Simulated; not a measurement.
Run this with the Python package of the program (0.2.0) and show what comes out.

`edit.py`
```python
"""Editing single keys of the input for NaHO."""

from dataclasses import dataclass

import dft as az
import numpy as np


@dataclass(frozen=True)
class RunConfig:
    xc: str = "pbesol"
    kmesh: tuple[int, ...] = (6, 6, 4)
    occupations: str = "Fixed"


cfg = RunConfig()

vectors = np.array([
    [3.42587, 0.0, 0.0],
    [0.0, 3.346443, 0.0],
    [-1.574623, 0.0, 5.05566],
])
structure = (
    az.Lattice.of(vectors)
    .atom("Na", (0.159464, 0.796603, 0.305619))
    .atom("Na", (0.840536, 0.296603, 0.694381))
    .atom("H", (0.4588, 0.929554, 0.923456))
    .atom("H", (0.5412, 0.429554, 0.076544))
    .atom("O", (0.365321, 0.773803, 0.761276))
    .atom("O", (0.634679, 0.273803, 0.238724))
)

calc = (
    structure.calculation()
    .functional(cfg.xc)
    .pseudopotentials("paw")
    .kpoints(*cfg.kmesh)
    .occupations(cfg.occupations)
    .band_table()
)
typed = calc.input()
rows = []
for value in [2, 6, 12]:
    edited = typed.set(az.key.scf.n_extra_bands, value)
    data = az.Session.from_dict(edited).plan().execute().report
    rows.append((value, data["free_energy_ev"], data["n_iterations"], len(data["eigenvalues_ev"][0]) if "eigenvalues_ev" in data else 0))
print("   extra bands            F eV      iterations    bands listed")
for row in rows:
    print(f"{str(row[0]):>14s}  {row[1]:14.5f}  {row[2]:14d}  {row[3]:14d}")
print(edited.to_yaml())
```

```console
$ python edit.py
DeckWarning: basis.ecutwfc = 420 eV, auto-derived from the records' recommended cutoffs: set by Na (normal level)
   extra bands            F eV      iterations    bands listed
             2     -4107.74839               6              18
             6     -4107.74839               6              22
            12     -4107.74839               6              28
crystal:
  lattice:
    - [3.42587, 0.0, 0.0]
    - [0.0, 3.346443, 0.0]
    - [-1.574623, 0.0, 5.05566]
  atoms:
    - { symbol: Na, position: [0.159464, 0.796603, 0.305619] }
    - { symbol: Na, position: [0.840536, 0.296603, 0.694381] }
    - { symbol: H, position: [0.4588, 0.929554, 0.923456] }
    - { symbol: H, position: [0.5412, 0.429554, 0.076544] }
    - { symbol: O, position: [0.365321, 0.773803, 0.761276] }
    - { symbol: O, position: [0.634679, 0.273803, 0.238724] }
kpoints:
  mp_grid:
    grid: [6, 6, 4]
hamiltonian:
  xc: pbesol
  pseudopotentials:
    kind: paw
scf:
  occupations:
    method: fixed
  n_extra_bands: 12
output:
  eigenvalues: true
```
(Warnings from the package without file and line, repeats left out.)

Caveats:
- Total energies depend on the potentials; only differences at equal settings carry meaning. A total without «per atom» is that of the whole cell that was run.
- The structure comes from a database of computed cells and needn't be a stable or known phase.
- The whole script took 11 s on 1 thread of Arm Neoverse V2, on a shared host, peak memory 0.43 GiB.
